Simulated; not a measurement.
# SnS (Fm-3m): a series of runs

The runs below take SnS through single point, equation of state, band structure, with PBE0.

All numbers are computed with an electronic-structure code; they aren't measurements. Logs are shortened: lines on timing, memory, paths and dates and some standing lists are left out, and cuts for length are marked.

## (1) Starting point

The structure is cubic, space group Fm-3m (No. 225). Conventional cell: a = 5.800 Å, b = 5.800 Å, c = 5.800 Å, α = 90.00°, β = 90.00°, γ = 90.00°. Sn (site symmetry m-3m) is surrounded by 6 S at 2.90 Å. S (site symmetry m-3m) is surrounded by 6 Sn at 2.90 Å.

Measurements of this composition are mostly on another form, of space group No. 62.

## (2) Single point, PBE0, 22.93 Å³/atom (volume scaled by 0.94)

File input:

```
crystal:
  lattice:
    - [0.0, 2.8407997153, 2.8407997153]
    - [2.8407997153, 0.0, 2.8407997153]
    - [2.8407997153, 2.8407997153, 0.0]
  atoms:
    - { symbol: Sn, position: [0.5, 0.5, 0.5] }
    - { symbol: S, position: [0.0, 0.0, 0.0] }
hamiltonian:
  xc: pbe0
  pseudopotentials: { kind: paw }
kpoints:
  mp_grid: { grid: [6, 6, 6] }
scf:
  occupations: { method: fermi_dirac, width: 0.05 }
output:
  forces: true
  stress: true
  eigenvalues: true
  write_density: true
  write_potential: true
  elf: true
  volumetric_format: npy
```

Potentials or basis: built-in PAW.

What it wrote:

```text
[... 2 lines left out ...]
GPUs: using 1 of 1 available (devices: 1).
Engine: dft, x86_64-unknown-linux-gnu
Pseudopotentials: kind: paw
Pseudopotential: Sn, paw, valence charge 14, recommended cutoff 420 eV (normal), Sn.paw
Pseudopotential: S, paw, valence charge 6, recommended cutoff 420 eV (normal), S.paw
Functional definition: PBE0
  parameter a = 0.25
  parameter kappa = 0.804
  parameter beta = 0.06672455060314922
  exchange = (1 - a)*pbe_x(kappa = kappa, mu = beta*pi^2/3) + a*exact_x
  correlation = pbe_c(beta = beta)
device memory: the entry about to start is reckoned to put 0.5 GiB on a device that reports 73.3 GiB free (of which the cap on the GPU budget leaves the run 18.0 GiB)
GPU FFT provider: cuFFT
GPU libraries: cuBLAS 13.8.2, cuFFT 12.4.0, cuSOLVER 12.3.4
Crystal: 2 atoms, lattice volume = 45.851 Å³
Basis set: ecut = 420 eV, 893 PW (Γ), exchange–correlation on 54×54×54 points (8 copies of the dense FFT grid, shifted against one another)
Bands: 14, of which v1, the nominal top of the filled ones, is band 10 counted from 1 (9 counted from 0)
Symmetry: 48 space group operations
Space group: Fm-3m (ITA 225), of the structure as read, at distance tolerance 3.6e-5 Å
k-points: 16 of 216
Non-local potential: Sn, projectors of the file, l = 0: 2, l = 1: 2, l = 2: 2, l = 3: 2
Non-local potential: S, projectors of the file, l = 0: 2, l = 1: 2, l = 2: 2
PAW form: soft (Blöchl's): semilocal exchange-correlation on the pseudo side does not see the compensation charge
PAW frozen core: Sn, regenerated for the run's functional, and the local potential with it (the file was generated under x = pbe(κ = 0.804, μ = 0.2195149727645171), c = pbe(β = 0.06672455060314922))
PAW frozen core: S, regenerated for the run's functional, and the local potential with it (the file was generated under x = pbe(κ = 0.804, μ = 0.2195149727645171), c = pbe(β = 0.06672455060314922))
PAW one-centre angular grid: Sn, 590 points (default); XC on 64 Gauss nodes
PAW one-centre angular grid: S, 110 points (default); XC on 64 Gauss nodes
Initial density: superposition of atomic densities (neutral atoms: chi_scale 0, normalization atom), corrected by the library's trained network
Initial wavefunctions: pseudopotential atomic-orbital guess
GPU buffer pool allocated for 19683 grid points (all kernels)
GPU transforms: local potential and band sums: pruned to the plane-wave sphere, on 25×27×27
Functional: x = pbe(κ = 0.804, μ = 0.2195149727645171), c = pbe(β = 0.06672455060314922), warm-up for x = 0.75 pbe(κ = 0.804, μ = 0.2195149727645171) + 0.25 exact, c = pbe(β = 0.06672455060314922)
SCF iter   1: F=—  HF=-6927.058840 eV  |F-HF|=—  |Δ(HF+E_count)|=         —  Δρ=1.76e-3  dr2=2.04e-3  ethr=1.77e-3  ⟨swp⟩=9.5  Hψ=1011  notcnv=0
preconditioner: auto → none  [insulator: Δε(μ)=0.970 eV  Ē_g=17.826 eV  σ=0.050 eV  W_gap=1.00  n_scr=14 (ndim 8)  ℏωp=24.5 eV  f_vac=0.000  D(μ)=0.00/eV (n_scr^D=0)]
SCF iter   2: F=—  HF=-6927.058907 eV  |F-HF|=—  |Δ(HF+E_count)|=   6.69e-5  Δρ=7.28e-4  dr2=3.46e-4  ethr=1.02e-5  ⟨swp⟩=5.3  Hψ=685  notcnv=0  defer=8
iter 3 solved again at ethr=1.57e-8 eV; its pass at ethr=1.73e-6 eV (dr2=3.13e-6 eV) is discarded
SCF iter   3: F=-6927.058874 eV  HF=-6927.058872 eV  |F-HF|=1.14e-6  |Δ(HF+E_count)|=   3.45e-5  Δρ=9.50e-5  dr2=2.76e-6  ethr=1.57e-8  ⟨swp⟩=4.7  Hψ=1140  notcnv=0  defer=1
eigensolver tolerance schedule: the retry pair's looser diagonalisation over-reported the residual by 0.13 of it (diagonalisation noise at 0.13 of the residual, at the tolerance the schedule requests for it); recorded, not acted on — ethr = c·dr2/N_el stays at c = 1.0e-1
SCF 1 stopped early in 3 iterations: F = -6927.058874 eV  dr2 = 2.76e-6
device memory: the entry about to start is reckoned to put 1.1 GiB on a device that reports 73.2 GiB free (of which the cap on the GPU budget leaves the run 18.0 GiB)
GPU FFT provider: cuFFT
GPU libraries: cuBLAS 13.8.2, cuFFT 12.4.0, cuSOLVER 12.3.4
Initial density: handed on by an earlier stage of this run
Initial wavefunctions: those handed on with the density
GPU buffer pool allocated for 19683 grid points (all kernels)
GPU transforms: local potential and band sums: pruned to the plane-wave sphere, on 25×27×27
Functional: x = 0.75 pbe(κ = 0.804, μ = 0.2195149727645171) + 0.25 exact, c = pbe(β = 0.06672455060314922)
Exchange kernel: α = 0.2500, full range, Wigner–Seitz truncation, v(0) = 15987.5727 eV·Å³, q-mesh 6×6×6, nearest image of the exchange supercell L = 24.10 Å, pair-density grid 15×15×15, without the augmentation charges, whose exchange is taken in its separable form by FFT convolution over the k-point mesh (sized by the pseudopotential files, 24×24×24 at the most), smooth part of the exact exchange by density-matrix convolution in up to 2.85 GiB of GPU memory as planned if the GPU has room (build and FFT work areas not counted)
Frozen-core exchange: fock
SCF iter   1: F=—  HF=-6930.963357 eV  |F-HF|=—  |Δ(HF+E_count)|=         —  Δρ=4.52e-3  dr2=8.17e-3  ethr=1.38e-7  ⟨swp⟩=8.9  Hψ=1292  notcnv=0
preconditioner: auto → none  [insulator: Δε(μ)=1.148 eV  Ē_g=20.659 eV  σ=0.050 eV  W_gap=1.00  n_scr=14 (ndim 8)  ℏωp=24.5 eV  f_vac=0.000  D(μ)=0.00/eV (n_scr^D=0)]
SCF iter   2: F=—  HF=-6930.960310 eV  |F-HF|=—  |Δ(HF+E_count)|=   3.05e-3  Δρ=1.72e-3  dr2=2.09e-3  ethr=1.38e-7  ⟨swp⟩=4.9  Hψ=830  notcnv=0
SCF iter   3: F=—  HF=-6930.966749 eV  |F-HF|=—  |Δ(HF+E_count)|=   6.44e-3  Δρ=1.11e-3  dr2=9.11e-4  ethr=1.38e-7  ⟨swp⟩=4.8  Hψ=844  notcnv=0
SCF iter   4: F=—  HF=-6930.966448 eV  |F-HF|=—  |Δ(HF+E_count)|=   3.00e-4  Δρ=1.19e-4  dr2=5.91e-5  ethr=1.38e-7  ⟨swp⟩=4.3  Hψ=617  notcnv=0
SCF iter   5: F=—  HF=-6930.966665 eV  |F-HF|=—  |Δ(HF+E_count)|=   2.16e-4  Δρ=1.85e-4  dr2=3.39e-5  ethr=2.43e-8  ⟨swp⟩=4.1  Hψ=677  notcnv=0
SCF iter   6: F=-6930.966666 eV  HF=-6930.966670 eV  |F-HF|=3.43e-6  |Δ(HF+E_count)|=   4.90e-6  Δρ=8.18e-5  dr2=4.74e-6  ethr=2.43e-8  ⟨swp⟩=3.9  Hψ=482  notcnv=0
SCF 2 stopped early in 6 iterations: F = -6930.966666 eV  dr2 = 4.74e-6
hybrid outer 1: dexx = +8.137e-3 eV, tail = 5.17e-5 eV
GPU FFT provider: cuFFT
GPU libraries: cuBLAS 13.8.2, cuFFT 12.4.0, cuSOLVER 12.3.4
GPU buffer pool allocated for 19683 grid points (all kernels)
GPU transforms: local potential and band sums: pruned to the plane-wave sphere, on 25×27×27
Exchange kernel: α = 0.2500, full range, Wigner–Seitz truncation, v(0) = 15987.5727 eV·Å³, q-mesh 6×6×6, nearest image of the exchange supercell L = 24.10 Å, pair-density grid 15×15×15, without the augmentation charges, whose exchange is taken in its separable form by FFT convolution over the k-point mesh (sized by the pseudopotential files, 24×24×24 at the most), smooth part of the exact exchange by density-matrix convolution in up to 2.85 GiB of GPU memory as planned if the GPU has room (build and FFT work areas not counted)
Frozen-core exchange: fock
SCF iter   1: F=—  HF=-6930.966430 eV  |F-HF|=—  |Δ(HF+E_count)|=         —  Δρ=6.07e-5  dr2=2.27e-6  ethr=1.29e-6  ⟨swp⟩=4.0  Hψ=543  notcnv=0
preconditioner: auto → none  [insulator: Δε(μ)=1.087 eV  Ē_g=12.083 eV  σ=0.050 eV  W_gap=1.00  n_scr=14 (ndim 8)  ℏωp=17.3 eV  f_vac=0.000  D(μ)=0.00/eV (n_scr^D=0)]
SCF iter   2: F=—  HF=-6930.966431 eV  |F-HF|=—  |Δ(HF+E_count)|=   8.50e-7  Δρ=2.81e-5  dr2=4.75e-7  ethr=9.42e-9  ⟨swp⟩=3.9  Hψ=503  notcnv=0
SCF iter   3: F=—  HF=-6930.966431 eV  |F-HF|=—  |Δ(HF+E_count)|=   2.13e-8  Δρ=1.88e-5  dr2=3.15e-7  ethr=2.37e-9  ⟨swp⟩=3.8  Hψ=481  notcnv=0
SCF iter   4: F=—  HF=-6930.966431 eV  |F-HF|=—  |Δ(HF+E_count)|=   1.13e-7  Δρ=7.82e-6  dr2=4.98e-8  ethr=1.45e-9  ⟨swp⟩=2.6  Hψ=402  notcnv=0  defer=1
SCF iter   5: F=-6930.966431 eV  HF=-6930.966431 eV  |F-HF|=2.96e-10  |Δ(HF+E_count)|=   1.55e-8  Δρ=1.15e-6  dr2=3.66e-10  ethr=2.42e-10  ⟨swp⟩=4.4  Hψ=575  notcnv=0
SCF 3 converged in 5 iterations: F = -6930.966431 eV  dr2 = 3.66e-10
  Residual-converged pass: ⟨swp⟩=3.1  Hψ=515  notcnv=0  max |occ|·‖R‖ = 2.4e-6 eV (tolerance 2.4e-6 eV)  dr2=3.25e-10  dr2_onsite=5.99e-11  max |Δocc| = 2.9e-13
hybrid outer 2: dexx = +1.098e-6 eV, tail = 8.74e-9 eV, Δε = 3.89e-3 eV (about 8.39e-5 eV left of the loop's levels)
hybrid SCF converged: 2 outer / 11 inner (+3 warm-up), last move |dexx| = 1.10e-6 eV, tail = 8.74e-9 eV
Stability not checked: this state was not tested for a lower state beside it, because the functional holds exact exchange (a hybrid, or Hartree-Fock), whose exchange loop this test does not read (fock_operator; see scf.lower_state_search)
Free energy (F): -6930.966431 eV
Frozen-core exchange: fock
Harris-Foulkes:  -6930.966431 eV  (|F-HF|=2.96e-10)
Internal energy: -6930.966430 eV  (E = F + TS)
E sigma→0 (E₀):  -6930.966430 eV
Entropy (-TS):   -0.000001 eV (-0.000 meV/atom)
Fermi energy:    10.078827 eV
--- Per-component energies (eV) ---
  E_band       = -126.935223
  E_kinetic    = 291.950024
  E_local      = -1006.894347  (includes V_loc(G=0)·N_el)
  E_nonlocal   = -5.326425
  E_hartree    = 587.228376
  E_xc         = -368.735952
  E_vxc        = -143.124727  (∫ρ·V_xc dr)
  E_exx        = -55.617393  (= α·E_x^exact, valence–valence)
  E_paw        = -4793.835388  (= ΣΔE_a)
  E_vpaw       = -326.762110  (= ΣTr[D̂ρ^β])
  E_aug_tail   = 0.000001  (compensation charges beyond the density's cutoff)
  E_ewald      = -1579.920164
  E_core_change = 0.184835  (= ΣΔE_core)
  E_smearing   = -0.000001  (= −TS)
  E_closure    = 0.000003  (closes the sum)
  Σ components = -6930.966431   (vs F -6930.966431, Δ=-9.09e-13)
--- Forces (eV/Å), atoms counted from 1 ---
  atom   1  Sn     0.00000000    -0.00000000     0.00000000
  atom   2  S      0.00000000     0.00000000    -0.00000000
  max |Σ_I F_I| component: 1.83e-29 eV/Å
--- Stress (GPa, compression-positive) ---
        4.011599       0.000000      -0.000000
        0.000000       4.011599       0.000000
        0.000000       0.000000       4.011599
  P = ⅓ Tr σ = 4.0116 GPa (40.116 kbar)
--- Band table (eV; the first three rows and the last of 16) ---
  k-point 0: bands = ["-14.9319", "-14.9319", "-14.9244", "-14.9244", "-14.9244", "-7.2674", "4.0272", "5.7097", "5.7097", "5.7097", "15.6668", "15.6668", "15.6668", "16.2038"]
  k-point 1: bands = ["-14.9356", "-14.9356", "-14.9236", "-14.9189", "-14.9189", "-7.0007", "2.3156", "5.7558", "5.7558", "7.1914", "13.6696", "13.9533", "13.9533", "16.5698"]
  k-point 2: bands = ["-14.9441", "-14.9441", "-14.9222", "-14.9066", "-14.9066", "-6.3388", "0.2668", "5.8925", "5.8925", "8.7136", "11.6884", "12.1665", "12.1665", "17.4570"]
  k-point 15: bands = ["-14.9800", "-14.9271", "-14.9267", "-14.9030", "-14.8907", "-5.4061", "1.2561", "2.2420", "3.3352", "6.7386", "13.2362", "14.0097", "15.7486", "17.3617"]
```

Wall time 26 s (1 × NVIDIA H100 80GB HBM3 with 2 threads of AMD EPYC 7R13 (Zen 3), shared host); peak memory 2.1 GiB.

Results:

```
Free energy            : -6930.9664 eV
Pressure               : 4.0 GPa
Band gap on the k mesh : 1.09 eV, direct
```

Caveat: spin-orbit coupling is left out, which moves the levels of the heavy elements; the PAW data sets come from PBE, with cores solved anew for the run's functional, which leaves a small shift of forces and pressure; the thresholds are loose for stress.

## (3) Single point, PBE0, 23.41 Å³/atom (volume scaled by 0.96)

File input:

```
crystal:
  lattice:
    - [0.0, 2.8608060062, 2.8608060062]
    - [2.8608060062, 0.0, 2.8608060062]
    - [2.8608060062, 2.8608060062, 0.0]
  atoms:
    - { symbol: Sn, position: [0.5, 0.5, 0.5] }
    - { symbol: S, position: [0.0, 0.0, 0.0] }
hamiltonian:
  xc: pbe0
  pseudopotentials: { kind: paw }
kpoints:
  mp_grid: { grid: [6, 6, 6] }
scf:
  occupations: { method: fermi_dirac, width: 0.05 }
output:
  forces: true
  stress: true
  eigenvalues: true
```

Potentials or basis: built-in PAW.

It took 37 s on 1 × NVIDIA H100 80GB HBM3 with 2 threads of AMD EPYC 7R13 (Zen 3), shared host; peak memory 2.1 GiB.

Results (log left out):

| Property | Result |
| --- | --- |
| Free energy | -6930.9862 eV |
| Pressure | 2.5 GPa |
| Band gap on the k mesh | 0.94 eV, direct |

Caveat: spin-orbit coupling is left out, which moves the levels of the heavy elements; the PAW data sets come from PBE, with cores solved anew for the run's functional, which leaves a small shift of forces and pressure; the thresholds are loose for stress.

## (4) Single point, PBE0, 23.90 Å³/atom (volume scaled by 0.98)

Changes to input since step 3:

```diff
@@ -2,5 +2,5 @@
   lattice:
-    - [0.0, 2.8608060062, 2.8608060062]
-    - [2.8608060062, 0.0, 2.8608060062]
-    - [2.8608060062, 2.8608060062, 0.0]
+    - [0.0, 2.8805363263, 2.8805363263]
+    - [2.8805363263, 0.0, 2.8805363263]
+    - [2.8805363263, 2.8805363263, 0.0]
   atoms:
```

Wall time 30 s (1 × NVIDIA H100 80GB HBM3 with 2 threads of AMD EPYC 7R13 (Zen 3), shared host); peak memory 2.1 GiB.

Results (log left out):

```yaml
Free_energy: -6930.9972 eV
Pressure: 1.1 GPa
Band_gap_on_the_k_mesh: 0.80 eV, direct
```

Caveat: spin-orbit coupling is left out, which moves the levels of the heavy elements; the PAW data sets come from PBE, with cores solved anew for the run's functional, which leaves a small shift of forces and pressure; the thresholds are loose for stress.

## (5) Single point, PBE0, 24.39 Å³/atom

Changes to input since step 4:

```diff
@@ -2,5 +2,5 @@
   lattice:
-    - [0.0, 2.8805363263, 2.8805363263]
-    - [2.8805363263, 0.0, 2.8805363263]
-    - [2.8805363263, 2.8805363263, 0.0]
+    - [0.0, 2.9, 2.9]
+    - [2.9, 0.0, 2.9]
+    - [2.9, 2.9, 0.0]
   atoms:
```

Wall time 28 s (1 × NVIDIA H100 80GB HBM3 with 2 threads of AMD EPYC 7R13 (Zen 3), shared host); peak memory 2.1 GiB.

The run converged. Its results:

| Quantity | Value |
| --- | --- |
| Free energy | -6931.0003 eV |
| Pressure | -0.1 GPa |
| Band gap on the k mesh | 0.67 eV, direct |

Caveat: spin-orbit coupling is left out, which moves the levels of the heavy elements; the PAW data sets come from PBE, with cores solved anew for the run's functional, which leaves a small shift of forces and pressure; the thresholds are loose for stress.

## (6) Single point, PBE0, 24.88 Å³/atom (volume scaled by 1.02)

Changes to input since step 5:

```diff
@@ -2,5 +2,5 @@
   lattice:
-    - [0.0, 2.9, 2.9]
-    - [2.9, 0.0, 2.9]
-    - [2.9, 2.9, 0.0]
+    - [0.0, 2.9192058577, 2.9192058577]
+    - [2.9192058577, 0.0, 2.9192058577]
+    - [2.9192058577, 2.9192058577, 0.0]
   atoms:
```

Potentials or basis: built-in PAW.

Run time: 25 s. Hardware: 1 × NVIDIA H100 80GB HBM3 with 2 threads of AMD EPYC 7R13 (Zen 3), shared host; peak memory 2.3 GiB.

It converged, with:

* Free energy: -6930.9961 eV
* Pressure: -1.2 GPa
* Band gap on the k mesh: 0.54 eV, direct

Caveat: spin-orbit coupling is left out, which moves the levels of the heavy elements; the PAW data sets come from PBE, with cores solved anew for the run's functional, which leaves a small shift of forces and pressure; the thresholds are loose for stress.

## (7) Single point, PBE0, 25.36 Å³/atom (volume scaled by 1.04)

Changes to input since step 6:

```diff
@@ -2,5 +2,5 @@
   lattice:
-    - [0.0, 2.9192058577, 2.9192058577]
-    - [2.9192058577, 0.0, 2.9192058577]
-    - [2.9192058577, 2.9192058577, 0.0]
+    - [0.0, 2.9381622711, 2.9381622711]
+    - [2.9381622711, 0.0, 2.9381622711]
+    - [2.9381622711, 2.9381622711, 0.0]
   atoms:
```

Run time: 21 s. Hardware: 1 × NVIDIA H100 80GB HBM3 with 2 threads of AMD EPYC 7R13 (Zen 3), shared host; peak memory 2.3 GiB.

Results (log left out):

| Quantity | Value |
| --- | --- |
| Free energy | -6930.9856 eV |
| Pressure | -2.2 GPa |
| Band gap on the k mesh | 0.42 eV, direct |

Caveat: spin-orbit coupling is left out, which moves the levels of the heavy elements; the PAW data sets come from PBE, with cores solved anew for the run's functional, which leaves a small shift of forces and pressure; the thresholds are loose for stress.

## (8) Single point, PBE0, 25.85 Å³/atom (volume scaled by 1.06)

Changes to input since step 7:

```diff
@@ -2,5 +2,5 @@
   lattice:
-    - [0.0, 2.9381622711, 2.9381622711]
-    - [2.9381622711, 0.0, 2.9381622711]
-    - [2.9381622711, 2.9381622711, 0.0]
+    - [0.0, 2.956877185, 2.956877185]
+    - [2.956877185, 0.0, 2.956877185]
+    - [2.956877185, 2.956877185, 0.0]
   atoms:
```

It took 55 s on 1 × NVIDIA H100 80GB HBM3 with 2 threads of AMD EPYC 7R13 (Zen 3), shared host; peak memory 2.4 GiB.

The run converged. Its results:

- Free energy: -6930.9717 eV
- Pressure: -2.5 GPa
- Band gap on the k mesh: 0.45 eV, direct

Caveat: spin-orbit coupling is left out, which moves the levels of the heavy elements; the PAW data sets come from PBE, with cores solved anew for the run's functional, which leaves a small shift of forces and pressure; the thresholds are loose for stress.

## (9) Equation of state, PBE0

Potentials or basis: built-in PAW.

No new run: the results of the series are fitted here.

What came out:

| Property | Result |
| --- | --- |
| Equilibrium volume | 24.33 Å³/atom (rough: see the caveat) |
| Bulk modulus | 57 GPa (rough) |

Energy against volume, from the lowest point:
| volume (Å³/atom) | energy (meV/atom) |
| --- | --- |
| 22.926 | 16.91 |
| 23.413 | 7.04 |
| 23.901 | 1.54 |
| 24.389 | 0.00 |
| 24.877 | 2.05 |
| 25.365 | 7.34 |
| 25.852 | 14.26 |

Caveat: the fit is doubtful: noisy points or a state that changes with volume; the PAW data sets were made with another functional, which shifts forces and pressure a little.

## (10) Band structure, PBE0

File input:

```
crystal:
  lattice:
    - [0.0, 2.9, 2.9]
    - [2.9, 0.0, 2.9]
    - [2.9, 2.9, 0.0]
  atoms:
    - { symbol: Sn, position: [0.5, 0.5, 0.5] }
    - { symbol: S, position: [0.0, 0.0, 0.0] }
hamiltonian:
  xc: pbe0
  pseudopotentials: { kind: paw }
kpoints:
  mp_grid: { grid: [6, 6, 6] }
  band_path:
    path:
      - [[0.0, 0.0, 0.0], [0.5, 0.0, 0.5], [0.5, 0.25, 0.75], [0.375, 0.375, 0.75], [0.0, 0.0, 0.0], [0.5, 0.5, 0.5], [0.625, 0.25, 0.625], [0.5, 0.25, 0.75], [0.5, 0.5, 0.5], [0.375, 0.375, 0.75]]
      - [[0.625, 0.25, 0.625], [0.5, 0.0, 0.5]]
    npoints: 4
scf:
  occupations: { method: fermi_dirac, width: 0.05 }
  n_extra_bands: 6
output:
  forces: true
  stress: true
  eigenvalues: true
  fatbands: false
```

Wall time 56 s (1 × NVIDIA H100 80GB HBM3 with 2 threads of AMD EPYC 7R13 (Zen 3), shared host); peak memory 2.2 GiB.

It converged, with:

```yaml
Free_energy: -6931.0003 eV
Pressure: -0.1 GPa
Band_gap_on_the_k_mesh: 0.67 eV, direct
Band_gap_along_the_path: 0.67 eV, direct
```

Levels at the corners of the path, in eV from the valence-band top:
| point | band 7 | band 8 | band 9 | band 10 | band 11 | band 12 | band 13 | band 14 |
| --- | --- | --- | --- | --- | --- | --- | --- | --- |
| Γ | -5.84 | -3.67 | -3.67 | -3.67 | 5.75 | 5.75 | 5.75 | 6.70 |
| X | -7.30 | -7.04 | -5.20 | -5.20 | 3.54 | 6.47 | 6.47 | 6.55 |
| W | -8.36 | -6.41 | -6.41 | -1.81 | 2.31 | 5.24 | 5.24 | 8.65 |
| K | -8.54 | -6.84 | -4.66 | -3.45 | 3.75 | 4.47 | 5.88 | 6.42 |
| Γ | -5.84 | -3.67 | -3.67 | -3.67 | 5.75 | 5.75 | 5.75 | 6.70 |
| L | -9.89 | -3.41 | -3.41 | 0.00 | 0.67 | 1.93 | 1.93 | 9.19 |
| U | -8.54 | -6.84 | -4.66 | -3.45 | 3.75 | 4.47 | 5.88 | 6.42 |
| W | -8.36 | -6.41 | -6.41 | -1.81 | 2.31 | 5.24 | 5.24 | 8.65 |
| L | -9.89 | -3.41 | -3.41 | 0.00 | 0.67 | 1.93 | 1.93 | 9.19 |
| K | -8.54 | -6.84 | -4.66 | -3.45 | 3.75 | 4.47 | 5.88 | 6.42 |
| U | -8.54 | -6.84 | -4.66 | -3.45 | 3.75 | 4.47 | 5.88 | 6.42 |
| X | -7.30 | -7.04 | -5.20 | -5.20 | 3.54 | 6.47 | 6.47 | 6.55 |

Caveat: spin-orbit coupling is left out, which moves the levels of the heavy elements; the PAW data sets come from PBE, with cores solved anew for the run's functional, which leaves a small shift of forces and pressure; the thresholds are loose for stress.
